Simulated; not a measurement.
Input for the program (plane-wave DFT, PAW):

```yaml
crystal:
  lattice:
    - [0.0, 3.3507027, 3.3507027]
    - [3.3507027, 0.0, 3.3507027]
    - [3.3507027, 3.3507027, 0.0]
  atoms:
    - { symbol: Li, position: [0.25, 0.25, 0.25] }
    - { symbol: Li, position: [0.75, 0.75, 0.75] }
    - { symbol: Li, position: [0.5, 0.5, 0.5] }
    - { symbol: Hg, position: [0.0, 0.0, 0.0] }
basis:
  ecutwfc: 420
kpoints:
  mp_grid: { grid: [12, 12, 12] }
hamiltonian:
  xc: pbe
scf:
  occupations: { method: gaussian, width: 0.1 }
output:
  forces: true
  stress: true
  eigenvalues: true
```

It can be run as
```bash
dft run input.yaml --threads 1 --pin off --backend cpu --events-out ev --progress --plain --runs-dir out  # memory cap (--max-ram) not shown
```

Computed with DFT PBE, scalar-relativistic, plane waves, PAW.

Abridged output:

```
Pseudopotentials: kind: paw
Pseudopotential: Li, paw, valence charge 3, recommended cutoff 420 eV (normal)
Pseudopotential: Hg, paw, valence charge 20, recommended cutoff 420 eV (normal)
Functional definition: PBE
Crystal: 4 atoms, lattice volume = 75.238 Å³
Basis set: ecut = 420 eV, 1459 PW (Γ), exchange–correlation on 64×64×64 points (8 copies of the dense FFT grid, shifted against one another)
Bands: 19, of which v1, the nominal top of the filled ones, is band 15 counted from 1 (14 counted from 0)
Symmetry: 48 space group operations
Space group: Fm-3m (ITA 225), of the structure as read, at distance tolerance 4.2e-5 Å
k-points: 72 of 1728
Initial density: superposition of atomic densities (neutral atoms: chi_scale 0, normalization atom), corrected by the library's trained network
Initial wavefunctions: pseudopotential atomic-orbital guess
Functional: x = pbe(κ = 0.804, μ = 0.21951497), c = pbe(β = 0.06672455)
SCF iter   1: F=—  HF=-14428.638946 eV  |F-HF|=—  |Δ(HF+E_count)|=         —  Δρ=7.73e-4  dr2=8.36e-4  ethr=1.77e-3  ⟨swp⟩=4.3  Hψ=5579  notcnv=0
SCF iter   2: F=—  HF=-14428.639185 eV  |F-HF|=—  |Δ(HF+E_count)|=   2.39e-4  Δρ=4.73e-4  dr2=3.41e-4  ethr=2.88e-6  ⟨swp⟩=2.1  Hψ=2350  notcnv=0
SCF iter   3: F=—  HF=-14428.639106 eV  |F-HF|=—  |Δ(HF+E_count)|=   7.87e-5  Δρ=1.36e-4  dr2=4.29e-5  ethr=1.18e-6  ⟨swp⟩=2.0  Hψ=1468  notcnv=0
SCF iter   4: F=—  HF=-14428.639070 eV  |F-HF|=—  |Δ(HF+E_count)|=   3.65e-5  Δρ=7.06e-5  dr2=3.91e-6  ethr=1.48e-7  ⟨swp⟩=2.0  Hψ=1819  notcnv=0
SCF iter   5: F=—  HF=-14428.639070 eV  |F-HF|=—  |Δ(HF+E_count)|=   1.38e-7  Δρ=1.99e-5  dr2=5.45e-7  ethr=1.35e-8  ⟨swp⟩=2.5  Hψ=2308  notcnv=0
SCF iter   6: F=-14428.639069 eV  HF=-14428.639070 eV  |F-HF|=5.05e-8  |Δ(HF+E_count)|=   6.75e-8  Δρ=8.39e-6  dr2=7.62e-8  ethr=3.45e-10  ⟨swp⟩=6.0  Hψ=5207  notcnv=0
SCF 1 converged in 6 iterations: F = -14428.639069 eV  dr2 = 7.62e-8
SCF converged after 6 iterations
Free energy (F): -14428.639069 eV
Harris-Foulkes:  -14428.639070 eV  (|F-HF|=5.05e-8)
Internal energy: -14428.630949 eV  (E = F + TS)
E sigma→0 (E₀):  -14428.635009 eV
Entropy (-TS):   -0.008121 eV (-2.030 meV/atom)
Fermi energy:    5.769704 eV
--- Per-component energies (eV) ---
  E_band       = -805.961448
  E_kinetic    = 667.806014
  E_local      = -3948.367146  (includes V_loc(G=0)·N_el)
  E_nonlocal   = -29.537632
  E_hartree    = 1642.783698
  E_xc         = -252.276502
  E_vxc        = -303.343438  (∫ρ·V_xc dr)
  E_paw        = -10006.333628  (= ΣΔE_a)
  E_vpaw       = -478.103575  (= ΣTr[D̂ρ^β])
  E_aug_tail   = 0.001038  (compensation charges beyond the density's cutoff)
  E_ewald      = -2502.706790
  E_smearing   = -0.008121  (= −TS)
--- Forces (eV/Å), atoms counted from 1 ---
  atom   1  Li     0.00000000     0.00000000     0.00000000
  atom   2  Li     0.00000000     0.00000000     0.00000000
  atom   3  Li     0.00000000     0.00000000     0.00000000
  atom   4  Hg     0.00000000     0.00000000     0.00000000
--- Stress (GPa, compression-positive) ---
       -1.572442       0.000000       0.000000
        0.000000      -1.572442       0.000000
        0.000000       0.000000      -1.572442
  P = ⅓ Tr σ = -1.5724 GPa (-15.724 kbar)
--- Band table (eV; the first three rows and the last of 72) ---
  k-point 0: bands = ["-109.4141", "-57.8246", "-57.8246", "-57.8246", "-40.8534", "-40.4969", "-40.4910", "-1.3193", "-1.3193", "-1.3193", "-1.1775", "-1.1775", "-0.4807", "8.8075", "8.8075", "8.8075", "10.1230", "10.1230", "10.1230"]
  k-point 1: bands = ["-109.4141", "-57.8246", "-57.8246", "-57.8246", "-40.8534", "-40.4968", "-40.4911", "-1.3168", "-1.3142", "-1.3142", "-1.1790", "-1.1790", "-0.4275", "7.9092", "8.6441", "8.6441", "10.3223", "10.4096", "10.4096"]
  k-point 2: bands = ["-109.4141", "-57.8246", "-57.8246", "-57.8246", "-40.8533", "-40.4966", "-40.4914", "-1.3114", "-1.3019", "-1.3019", "-1.1812", "-1.1812", "-0.2681", "6.6474", "8.3611", "8.3611", "10.2556", "10.5214", "10.5214"]
  k-point 71: bands = ["-109.4141", "-57.8246", "-57.8246", "-57.8246", "-40.8527", "-40.4942", "-40.4942", "-1.2595", "-1.2520", "-1.2520", "-1.1745", "-1.1643", "1.3252", "4.7121", "4.7121", "5.0472", "9.8908", "11.5034", "11.8808"]
```

The calculation finished and met its thresholds.

Spin–orbit coupling is left out, which can shift energies with elements as heavy as these.

The PBE single point behind this (4 atoms in its input) needed 3 s (wall time) on one thread (processor not recorded). The program was a development build.
